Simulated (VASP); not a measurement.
Write the native input for VASP 6.6.1 that does the following.

```yaml
Task: band structure
Functional: PBE
Dispersion: dDsC
Potentials_or_basis: VASP PAW PBE potentials, release 64 (Cs_sv, H)
Cutoff: 520 eV
k_mesh: 7 × 7 × 7
Occupations: fermi-dirac, width 0.05 eV
Spin: no spin polarisation
Further_INCAR_settings: PREC = Normal; ALGO = VeryFast; EDIFF = 1e-06; NBANDS = 12; AMIX = 0.2; BMIX = 0.0001
```

The structure of CsH lies in POSCAR:

```
CsH
1.0
    3.8184085400      0.0000000000      0.0000000000
    0.0000000000      3.8184085400      0.0000000000
    0.0000000000      0.0000000000      3.8184085400
Cs H
1 1
Cartesian
    0.0000000000      0.0000000000      0.0000000000
    1.9092042700      1.9092042700      1.9092042700
```

The cell comes from a database or a generator and needn't be the stable form of this composition.

These files were run (other wordings do the same):

INCAR

```
SYSTEM = CsH
PREC     = Normal         ! precision mode
ENCUT    = 520            ! plane-wave cutoff, eV
EDIFF    = 1E-6           ! SCF threshold, eV
ISMEAR   = -1             ! smearing method
SIGMA    = 0.05           ! smearing width, eV
LREAL    = .False.        ! projectors in reciprocal space
LASPH    = .True.         ! aspherical terms in the spheres
NELM     = 60             ! most SCF steps
ALGO     = VeryFast       ! electronic algorithm
ISIF     = 2              ! what is computed and relaxed
LWAVE    = .False.        ! write WAVECAR
LCHARG   = .False.        ! write CHGCAR
GGA      = PE             ! functional
IVDW     = 4              ! dispersion correction
NBANDS   = 12             ! bands
AMIX     = 0.2          
BMIX     = 1E-4         
AMIX_MAG = 0.8          
BMIX_MAG = 1E-4
```

KPOINTS

```
regular mesh
0
Gamma
  7 7 7
  0 0 0
```

KPOINTS_OPT

```
path GXMGRX,MR
20
line-mode
reciprocal
 0.0000000000  0.0000000000  0.0000000000  G
 0.0000000000  0.5000000000  0.0000000000  X

 0.0000000000  0.5000000000  0.0000000000  X
 0.5000000000  0.5000000000  0.0000000000  M

 0.5000000000  0.5000000000  0.0000000000  M
 0.0000000000  0.0000000000  0.0000000000  G

 0.0000000000  0.0000000000  0.0000000000  G
 0.5000000000  0.5000000000  0.5000000000  R

 0.5000000000  0.5000000000  0.5000000000  R
 0.0000000000  0.5000000000  0.0000000000  X

 0.5000000000  0.5000000000  0.0000000000  M
 0.5000000000  0.5000000000  0.5000000000  R
```

Potentials or basis: VASP PAW PBE potentials, release 64 (Cs_sv, H).

The run is started by

```sh
$ cat potpaw_PBE.64/Cs_sv/POTCAR potpaw_PBE.64/H/POTCAR > POTCAR
$ mpirun -np 1 vasp_std > vasp.out
```

Results of the run:

```yaml
Pressure: -0.5 GPa
Band_gap_along_the_path: 2.64 eV, indirect (least direct gap 2.72 eV)
Hirshfeld_charges: Cs +0.30; H -0.30 e
Dispersion_energy_per_atom: -0.150 eV
```

Caveat: spin-orbit coupling is left out, which moves the levels of the heavy elements.

Run time: 12 s on 1 thread of Intel(R) Xeon(R) 6975P-C (Granite Rapids) (shared host), peak memory 0.16 GiB.
